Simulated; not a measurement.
Runs of the program on SiRu. It takes space group Pm-3m (No. 221, cubic). Conventional cell: a = 2.916 Å, b = 2.916 Å, c = 2.916 Å, α = 90.00°, β = 90.00°, γ = 90.00°. Ru (site symmetry m-3m) is surrounded by 8 Si at 2.53 Å. Around Si (site symmetry m-3m) lie 8 Ru at 2.53 Å. The cell comes from a database or a generator and needn't be the stable form of this composition.

```tsv
task	level	cell	k mesh	points for each segment of the path	gap on the mesh (eV)	pressure (GPa)	relaxed volume (Å³/atom)
band structure	PBE	as given	7 × 7 × 7	14	none	(a)	-
relaxation of cell and atoms	PBE+D4	relaxed	9 × 9 × 9	-	none	0.0	12.35
relaxation of cell and atoms	PBE+D3(BJ)	relaxed	9 × 9 × 9	-	none	0.0	12.30
relaxation of cell and atoms	PBE	relaxed	9 × 9 × 9	-	none	0.0	12.67
```

Alike in all rows: potentials or basis built-in PAW; no spin polarisation; cutoff (eV) 420; smearing fermi-dirac 0.05 eV.

**Question.** Fill in the values left out.

**Answer.** (a) 6.7.

Caveats: the plane-wave basis is chosen anew once the cell has moved, so the energies of steps on either side of that aren't comparable (some runs); pairwise dispersion overbinds metals, which lowers pressure and volume (some runs).

A k mesh can miss the band edges, and the runs leave out spin-orbit coupling on Ru.

A gap of «none» marks a metal or a gap under the smearing width.

Wall times with 2 atoms in the input: PBE band structure, 0.7 s; PBE cell relaxation, 1.8 s; PBE+D3(BJ) cell relaxation, 1.9 s; PBE+D4 cell relaxation, 2.5 s. They ran on 2 threads of Arm Neoverse V2. Each time covers all that its run computed. The hosts were shared, so the times are rough. The program was a development build.
